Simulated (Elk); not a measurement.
# InRh (Pm-3m) in Elk: further runs

The runs below take InRh through equation of state, with RPBE.

Everything below comes from runs of Elk 11.2.3 (patched build). Logs are shortened: lines on timing, memory, paths and dates and some standing lists are left out, and cuts for length are marked.

## 1. The crystal as given

It takes space group Pm-3m (No. 221, cubic). The conventional cell has a = 3.196 Å, b = 3.196 Å, c = 3.196 Å, α = 90.00°, β = 90.00°, γ = 90.00°. In (site symmetry m-3m) has 8 Rh at 2.77 Å as nearest neighbours. Rh (site symmetry m-3m) has 8 In at 2.77 Å as nearest neighbours.

## 2. Equation of state, RPBE, 15.34 Å³/atom (volume scaled by 0.94)

The input, run.py:

```python
from ase import Atoms
from dftd3.ase import DFTD3
from dftd4.ase import DFTD4
from ase.calculators.elk import ELK, ElkProfile

atoms = Atoms(['In', 'Rh'],
              cell=[[3.1307572035, 0.0000000000, 0.0000000000],
                    [0.0000000000, 3.1307572035, 0.0000000000],
                    [0.0000000000, 0.0000000000, 3.1307572035]],
              scaled_positions=[[0.5000000000, 0.5000000000, 0.5000000000],
                                [0.0000000000, 0.0000000000, 0.0000000000]],
              pbc=True)
params = {
    'tasks': [[0]],
    'xctype': [100, 117, 130],
    'ngridk': [6, 6, 6],
    'rgkmax': 10.0,
    'gmaxvr': 20.0,
    'lmaxapw': 10,
    'lmaxo': 8,
    'nrmtscf': 1.5,
    'nxlo': 2,
    'lorbcnd': True,
    'nempty': 8,
    'epspot': 1e-06,
    'epsengy': 1e-05,
    'maxscl': 120,
    'stype': 3,
    'swidth': 0.001837466,
    'tforce': True,
}
atoms.calc = ELK(profile=ElkProfile(command="elk", sppath="./"), directory=".", **params)
print("forces (eV/A)")
print(atoms.get_forces().round(5))
print("energy (eV)", atoms.get_potential_energy())
for name, calc in [('D3', DFTD3(method='rpbe', damping='d3zero')), ('D3(BJ)', DFTD3(method='rpbe', damping='d3bj')), ('D4', DFTD4(method='rpbe'))]:
    copy = atoms.copy()
    copy.calc = calc
    print("dispersion", name, "energy (eV)", copy.get_potential_energy())
print("Fermi level (eV)", atoms.calc.get_fermi_level())
```

The input, In.in:

```
 'In'                                       : spsymb
 'indium'                                   : spname
  -49.0000                                  : spzn
   209300.4102                              : spmass
  0.285714E-06    2.4500    54.7600    600    : rminsp, rmt, rmaxsp, nrmt
  16                                        : nstsp
   1   0   1   2.00000  T                   : nsp, lsp, ksp, occsp, spcore
   2   0   1   2.00000  T
   2   1   1   2.00000  T
   2   1   2   4.00000  T
   3   0   1   2.00000  T
   3   1   1   2.00000  T
   3   1   2   4.00000  T
   3   2   2   4.00000  T
   3   2   3   6.00000  T
   4   0   1   2.00000  T
   4   1   1   2.00000  F
   4   1   2   4.00000  F
   4   2   2   4.00000  F
   4   2   3   6.00000  F
   5   0   1   2.00000  F
   5   1   1   1.00000  F
   1                                        : apword
    0.1500   0  F                           : apwe0, apwdm, apwve
   0                                        : nlx
   5                                        : nlorb
   0   2                                    : lorbl, lorbord
    0.1500   0  F                           : lorbe0, lorbdm, lorbve
    0.1500   1  F
   1   2                                    : lorbl, lorbord
    0.1500   0  F                           : lorbe0, lorbdm, lorbve
    0.1500   1  F
   2   2                                    : lorbl, lorbord
    0.1500   0  F                           : lorbe0, lorbdm, lorbve
    0.1500   1  F
   1   2                                    : lorbl, lorbord
    0.1500   0  F                           : lorbe0, lorbdm, lorbve
   -2.7840   0  T
   2   2                                    : lorbl, lorbord
    0.1500   0  F                           : lorbe0, lorbdm, lorbve
   -0.6687   0  T
```

The input, Rh.in:

```
 'Rh'                                       : spsymb
 'rhodium'                                  : spname
  -45.0000                                  : spzn
   187585.2511                              : spmass
  0.298142E-06    2.4500    45.1320    600    : rminsp, rmt, rmaxsp, nrmt
  15                                        : nstsp
   1   0   1   2.00000  T                   : nsp, lsp, ksp, occsp, spcore
   2   0   1   2.00000  T
   2   1   1   2.00000  T
   2   1   2   4.00000  T
   3   0   1   2.00000  T
   3   1   1   2.00000  T
   3   1   2   4.00000  T
   3   2   2   4.00000  T
   3   2   3   6.00000  T
   4   0   1   2.00000  F
   4   1   1   2.00000  F
   4   1   2   4.00000  F
   4   2   2   4.00000  F
   4   2   3   4.00000  F
   5   0   1   1.00000  F
   1                                        : apword
    0.1500   0  F                           : apwe0, apwdm, apwve
   0                                        : nlx
   6                                        : nlorb
   0   2                                    : lorbl, lorbord
    0.1500   0  F                           : lorbe0, lorbdm, lorbve
    0.1500   1  F
   1   2                                    : lorbl, lorbord
    0.1500   0  F                           : lorbe0, lorbdm, lorbve
    0.1500   1  F
   2   2                                    : lorbl, lorbord
    0.1500   0  F                           : lorbe0, lorbdm, lorbve
    0.1500   1  F
   0   2                                    : lorbl, lorbord
    0.1500   0  F                           : lorbe0, lorbdm, lorbve
   -3.0301   0  T
   1   2                                    : lorbl, lorbord
    0.1500   0  F                           : lorbe0, lorbdm, lorbve
   -1.8089   0  T
   2   2                                    : lorbl, lorbord
    0.1500   0  F                           : lorbe0, lorbdm, lorbve
   -0.2190   0  T
```

Potentials or basis: APW+lo converged.

The run is started by

```
$ OMP_NUM_THREADS=2 python run.py
```

INFO.OUT:

```text
┌─────────────────────────┐
│ Elk code version 11.2.3 │
└─────────────────────────┘

All units are atomic (Hartree, Bohr, etc.)

┌─────────────────────────────────────────────────┐
│ Ground-state run starting from atomic densities │
└─────────────────────────────────────────────────┘

Lattice vectors :
   5.916273681       0.000000000       0.000000000
   0.000000000       5.916273681       0.000000000
   0.000000000       0.000000000       5.916273681

Reciprocal lattice vectors :
   1.062017352       0.000000000       0.000000000
   0.000000000       1.062017352       0.000000000
   0.000000000       0.000000000       1.062017352

Unit cell volume      :    207.0831524
Brillouin zone volume :    1.197829039

Muffin-tin inner radius fraction :   0.1000000000E-01

Nuclei treated as point charges

Species : 1 (In)
 parameters loaded from : In.in
 name : indium
 nuclear charge    :   -49.00000000
 electronic charge :    49.00000000
 atomic mass :    209300.4102
 muffin-tin radius :    2.450000000
 number of radial points in muffin-tin :    897
 inner part over the whole radius :   0.9830318682E-02
 number on inner part of muffin-tin    :    644
 approximate nuclear radius :   0.8768807633E-04
 number of mesh points to nuclear radius :    337
 atomic positions (lattice), magnetic fields (Cartesian) :
  1 :   0.00000000  0.00000000  0.00000000    0.00000000  0.00000000  0.00000000

Species : 2 (Rh)
 parameters loaded from : Rh.in
 name : rhodium
 nuclear charge    :   -45.00000000
 electronic charge :    45.00000000
 atomic mass :    187585.2511
 muffin-tin radius :    2.450000000
 number of radial points in muffin-tin :    897
 inner part over the whole radius :   0.9949219413E-02
 number on inner part of muffin-tin    :    644
 approximate nuclear radius :   0.8524867730E-04
 number of mesh points to nuclear radius :    334
 atomic positions (lattice), magnetic fields (Cartesian) :
  1 :   0.50000000  0.50000000  0.50000000    0.00000000  0.00000000  0.00000000

Total number of atoms per unit cell :    2
Total muffin-tin volume :    123.2017447
 ratio of muffin-tin to unit cell volume :   0.5949385225

Spin treatment :
 spin-unpolarised

Number of Bravais lattice symmetries :   48
Number of crystal symmetries         :   48
Crystal has inversion symmetry
Real symmetric eigensolver will be used

[... 90 lines left out ...]
 interstitial                :    3.144478654
 muffin-tins (core leakage)
  species : 1 (In)
   atom 1                    :    47.21194510     (  0.3199221628E-03)
  species : 2 (Rh)
   atom 1                    :    43.64357625     ( -0.1083923419E-05)
 total in muffin-tins        :    90.85552135
 total calculated charge     :    93.99986088
 total charge                :    94.00000000
 error                       :   0.1391225060E-03

┌─────────────────┐
│ Loop number : 2 │
└─────────────────┘

Energies :
 Fermi                       :     0.25573759358730
 sum of occupied eigenvalues :     -6397.9253481993
 electron kinetic            :      11164.515005447
 core electron kinetic       :      10809.185878572
 Coulomb                     :     -21535.041590148
 Coulomb potential           :     -17167.039272984
 nuclear-nuclear             :     -1360.1818593520
 electron-nuclear            :     -23222.521440005
 Madelung                    :     -12951.521953656
 xc potential                :     -395.40108066206
 exchange                    :     -294.37723999541
 correlation                 :     -5.0761110917028
 electron entropic           :    -0.20115807968418E-03
 total energy                :     -10669.980136947
[... 9 lines left out ...]
Charges :
 core                        :    58.00000000
 valence                     :    36.00000000
 interstitial                :    3.139230187
 muffin-tins (core leakage)
  species : 1 (In)
   atom 1                    :    47.21053504     (  0.3196197777E-03)
  species : 2 (Rh)
   atom 1                    :    43.65023478     ( -0.1083980273E-05)
 total in muffin-tins        :    90.86076981
 total calculated charge     :    93.99986096
 total charge                :    94.00000000
 error                       :   0.1390417432E-03

RMS change in Kohn-Sham potential (target) :   0.1909105686     (  0.1000000000E-05)
Absolute change in total energy (target)   :   0.6279435539E-01 (  0.1000000000E-04)

[... 14 loops left out; their totals and residuals stand in TOTENERGY.OUT and RMSDVS.OUT ...]

┌──────────────────┐
│ Loop number : 17 │
└──────────────────┘

Energies :
 Fermi                       :     0.44991269745915
 sum of occupied eigenvalues :     -6382.3229155714
 electron kinetic            :      11169.680221479
 core electron kinetic       :      10808.816866215
 Coulomb                     :     -21539.019540395
 Coulomb potential           :     -17161.588109644
 nuclear-nuclear             :     -1360.1818593520
 electron-nuclear            :     -23235.006475111
 Madelung                    :     -12958.225485573
 xc potential                :     -390.41502740671
 exchange                    :     -294.72125122752
 correlation                 :     -5.0750481713640
 electron entropic           :    -0.29025294288539E-03
 total energy                :     -10669.135908567
[... 9 lines left out ...]
Charges :
 core                        :    58.00000000
 valence                     :    36.00000000
 interstitial                :    2.929538022
 muffin-tins (core leakage)
  species : 1 (In)
   atom 1                    :    47.24084574     (  0.3039893480E-03)
  species : 2 (Rh)
   atom 1                    :    43.82961623     ( -0.1085287558E-05)
 total in muffin-tins        :    91.07046198
 total calculated charge     :    93.99986279
 total charge                :    94.00000000
 error                       :   0.1372108424E-03

RMS change in Kohn-Sham potential (target) :   0.6493355567E-08 (  0.1000000000E-05)
Absolute change in total energy (target)   :   0.6640257197E-05 (  0.1000000000E-04)

Convergence targets achieved

┌──────────────────┐
│ Loop number : 18 │
└──────────────────┘

Energies :
 Fermi                       :     0.44991269718922
 sum of occupied eigenvalues :     -6382.3229155977
 electron kinetic            :      11169.680221481
 core electron kinetic       :      10808.816866221
 Coulomb                     :     -21539.019540439
 Coulomb potential           :     -17161.588109656
 nuclear-nuclear             :     -1360.1818593520
 electron-nuclear            :     -23235.006475163
 Madelung                    :     -12958.225485611
 xc potential                :     -390.41502742276
 exchange                    :     -294.72125122776
 correlation                 :     -5.0750481710324
 electron entropic           :    -0.29025294924411E-03
 total energy                :     -10669.135908610
[... 9 lines left out ...]
Charges :
 core                        :    58.00000000
 valence                     :    36.00000000
 interstitial                :    2.929538017
 muffin-tins (core leakage)
  species : 1 (In)
   atom 1                    :    47.24084574     (  0.3039893463E-03)
  species : 2 (Rh)
   atom 1                    :    43.82961624     ( -0.1085287298E-05)
 total in muffin-tins        :    91.07046198
 total calculated charge     :    93.99986279
 total charge                :    94.00000000
 error                       :   0.1372108419E-03

┌──────────────────────────────┐
│ Self-consistent loop stopped │
└──────────────────────────────┘

Warning : core states of species 1 leak from the muffin-tin :   0.3039893463E-03

Wrote STATE.OUT

Warning : forces can be off the total's slope at a low rgkmax or by a GGA

Forces :
 species :    1 (In)
  atom :    1
   Hellmann-Feynman          :     0.00000000    0.00000000    0.00000000
   IBS                       :    -0.00000000   -0.00000000    0.00000000
   total force               :    -0.00000000   -0.00000000    0.00000000
   total magnitude           :     0.00000000
 species :    2 (Rh)
  atom :    1
   Hellmann-Feynman          :     0.00000000    0.00000000    0.00000000
   IBS                       :    -0.00000000    0.00000000    0.00000000
   total force               :     0.00000000    0.00000000    0.00000000
   total magnitude           :     0.00000000
```

Run time: 32 s. Hardware: 2 threads of Intel Xeon Platinum 8488C (Sapphire Rapids), shared host; peak memory 0.15 GiB.

Results:

```yaml
Free_energy: -290321.9781 eV
Band_gap_on_the_k_mesh: none (metal or under the smearing width)
Density_of_states_at_the_Fermi_level: 0.91 states/eV per cell
```

Caveat: forces at this basis size can be off by some per cent; some core charge leaks from the spheres.

(Continued in part 2 of 2.)
